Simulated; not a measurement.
# Nb2O5: computed properties

Computed with an electronic-structure code, DFT r2SCAN, scalar-relativistic, plane waves, PAW.

Settings: cutoff 500 eV, Γ-centred mesh 6×6×6 on the computed 7-atom cell, Gaussian smearing of 0.02 eV; no spin polarisation.

The structure is relaxed at this level of theory with its symmetry kept. Whether it is the stable form of this composition wasn't checked.

Space group C2/m (No. 12). a = 12.895 Å, b = 3.824 Å, c = 3.983 Å, α = 90.00°, β = 90.70°, γ = 90.00°
```
atom site symmetry x y z
  Nb    4i m  0.3536  0.5000  0.9335
   O    4i m  0.3512  0.5000  0.4879
   O    2a       2/m  0.0000  0.0000  0.0000
   O    4i m  0.1848  0.5000  0.0040
```

- Space group: C2/m (No. 12)
- Volume per atom: 14.03 Å³
- Formation energy from the elements' standard states (uncorrected): -2.880 eV/atom
- Generalised Kohn–Sham band gap: 2.74 eV, indirect from L2 to Y2
- Löwdin character of the top 1 eV of the valence band: O 2p 96 %
- Löwdin character of the lowest 1 eV of the conduction band: Nb 4d 83 %, O 2p 13 %
- Electron masses at the edge by Cartesian direction of the standard setting (m_e; degenerate bands sorted by energy; no spin-orbit coupling): x: 1.9; y: 0.48; z: 0.53
- Hole masses at the edge by Cartesian direction of the standard setting (m_e; degenerate bands sorted by energy; no spin-orbit coupling): x: 3.8; y: 3.1; z: 1.0
- Electronic dielectric constant xx, yy, zz of the standard setting (independent particles): 4.8, 4.7, 5.6
- Bader charges (e): Nb (2 in the cell) 2.88, O (2 in the cell) -1.08, O (1 in the cell) -1.15, O (2 in the cell) -1.23

Timing: 12 of the runs behind this took 8.1 s to 7 min of wall time each (median 78 s), on 1 to 2 threads of Arm Neoverse V2 or Intel Xeon 6975P-C (Granite Rapids), where recorded. Among them: r2SCAN fixed-volume relaxation (7 runs), 59 to 97 s each on 2 threads; r2SCAN cell relaxation, 79 s on 2 threads; r2SCAN single point, 80 s on 2 threads. Each time covers all that its run computed. Some hosts were shared with other jobs. The program was a development build.
